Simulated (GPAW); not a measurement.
A run of GPAW 26.7.0 is set up as follows.

Contents of run.py:

```python
from ase import Atoms
from ase.dft.bandgap import bandgap
from ase.io import write
from ase.units import GPa
from gpaw import GPAW, PW

atoms = Atoms(['Ge', 'Ge', 'S', 'S'],
              cell=[[1.9341189539, -5.5289978241, 0.0],
                    [1.9341189539, 5.5289978241, 0.0],
                    [0.0, 0.0, 3.86175071]],
              scaled_positions=[[0.132858, 0.859837, 0.252521],
                                [0.850184, 0.135198, 0.735067],
                                [0.361207, 0.663565, 0.25607],
                                [0.668638, 0.362167, 0.750547]],
              pbc=True)

calc = GPAW(mode=PW(600),
            xc='PBE',
            kpts={'size': (7, 7, 7), 'gamma': True},
            occupations={'name': 'fermi-dirac', 'width': 0.05},
            nbands=21,
            convergence={'density': 1e-05, 'energy': 1e-05},
            maxiter=150,
            txt='gpaw.txt')
atoms.calc = calc
energy = atoms.get_potential_energy()
forces = atoms.get_forces()
stress = atoms.get_stress()
calc.write('gs.gpw')
write('result.traj', atoms)
print(f'Energy: {energy:.6f} eV')
print('Forces (eV/A):')
print(forces.round(4))
print('Stress (GPa):', (stress / GPa).round(3))
print('Fermi level:', round(calc.get_fermi_level(), 4), 'eV')
print(f'Gap: {bandgap(calc)[0]:.4f} eV, direct: {bandgap(calc, direct=True)[0]:.4f} eV')
```

Potentials or basis: GPAW PAW data sets (gpaw-data 1.2.1), pw.

Command:

```console
$ OMP_NUM_THREADS=1 python run.py
```

Problem. What does it give for the largest force?

Solution. 1.177 eV/Å.

Problem. What does it give for the band gap on the k mesh?

Solution. 0.93 eV, indirect (least direct gap 1.35 eV).

Problem. Predict the pressure.

Solution. 3.0 GPa.

Forces in eV/Å, atoms in the order of the input:
```
Ge  -0.077  0.221 -0.055
Ge  -0.077 -1.082 -0.027
S    0.092 -0.310 -0.020
S    0.061  1.171  0.101
```

Caveat: an odd mesh through Γ misses points on the zone boundary, where band edges often lie; the program warned that so skewed a cell can give wrong results.

Cost: the PBE single point behind this (4 atoms in its input) took 7.7 min (wall time) on one thread of Intel Xeon at 2.5 GHz (Skylake/Cascade Lake). The host was shared, so the time is rough.
